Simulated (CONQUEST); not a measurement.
## TaAl3 under changes of volume

One of the cells (15.751 Å³/atom); the others are scaled copies at fixed shape and fractional positions:

```
Ta Al
1.0
     3.84120    0.00000    0.00000
     0.00000    3.84120    0.00000
     0.00000    0.00000    8.54020
Ta Al
2 6
Direct
  0.00000 0.00000 0.50000
  0.50000 0.50000 0.00000
  0.00000 0.50000 0.75000
  0.50000 0.00000 0.25000
  0.00000 0.50000 0.25000
  0.50000 0.00000 0.75000
  0.00000 0.00000 0.00000
  0.50000 0.50000 0.50000
```

| Item | Value |
| --- | --- |
| Program | CONQUEST 1.3 |
| Functional | PBE |
| Potentials or basis | PseudoDojo NC PBE, DZP, grid of 36 × 36 × 80 points |
| k mesh | 7 × 7 × 3 |
| Occupations | fermi-dirac, width 0.05 eV |
| Spin | no spin polarisation |

```csv
volume (Å³/atom),energy over the lowest point (meV/atom),pressure (GPa)
14.806,39.67,11.3
15.121,20.91,7.9
15.436,8.41,4.8
15.751,1.60,2.1
16.066,0.00,-0.5
16.381,?,?
16.696,11.27,-4.8
```

What does the run at 16.381 Å³/atom give?

Energy over the lowest point 3.45 meV/atom; pressure -3.0 GPa.

Worked out: A Birch-Murnaghan fit of order 3 (a polynomial in V^(-2/3)) to the other rows has its minimum at 16.00 Å³/atom with B0 = V·E''(V) = 128 GPa and B' = 2.9 at fixed shape and positions, which overstates the stiffness. It gives 3.38 meV/atom at 16.381 Å³/atom, against the run's 3.45, and -dE/dV = -2.9 GPa, against -3.0.

Energies are extrapolated to zero smearing.

Caveats: the basis of atomic orbitals isn't converged, which shifts pressures, moduli and gaps.

Cost: 7 timed runs behind this (PBE equation of state) needed 1.7 to 1.9 min of wall time each (median 1.8 min), on one thread of Intel Xeon Platinum 8488C (Sapphire Rapids). Launch command: `OMP_NUM_THREADS=1 Conquest`. The hosts were shared, so the times are rough.
